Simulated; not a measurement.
# NbRh: single point with PBE

The system is NbRh.

```xyz
2
Lattice="2.8420 0.0000 0.0000 0.0000 2.8420 0.0000 0.0000 0.0000 3.8090" Properties=species:S:1:pos:R:3 pbc="T T T"
Rh    1.4210    1.4210    1.9045
Nb    0.0000    0.0000    0.0000
```

```yaml
Program: an electronic-structure code
Task: single point
Functional: PBE
Potentials_or_basis: all-electron LAPW, scalar-relativistic
Cutoff: 247 eV (chosen from the basis error)
Basis_error_allowed: 0.001 eV/atom
k_mesh: 9 × 9 × 7
Occupations: fermi-dirac, width 0.05 eV
Spin: no spin polarisation
```

```json
{"Pressure": "7.3 GPa", "Band gap on the k mesh": "none (metal or under the smearing width)"}
```

Stress tensor (GPa, compression positive):
```
6.04 0.00 0.00
0.00 6.04 0.00
0.00 0.00 9.71
```

Levels at points of the mesh, in eV from the Fermi level:
```tsv
k point	band 25	band 26	band 27	band 28	band 29	band 30	band 31	band 32
(0.00, 0.00, 0.00)	-2.26	-2.26	-0.93	-0.70	1.22	4.17	4.17	4.42
```

It took 23 s on 1 thread of Arm Neoverse V1, with other jobs on the host, peak memory 0.38 GiB.
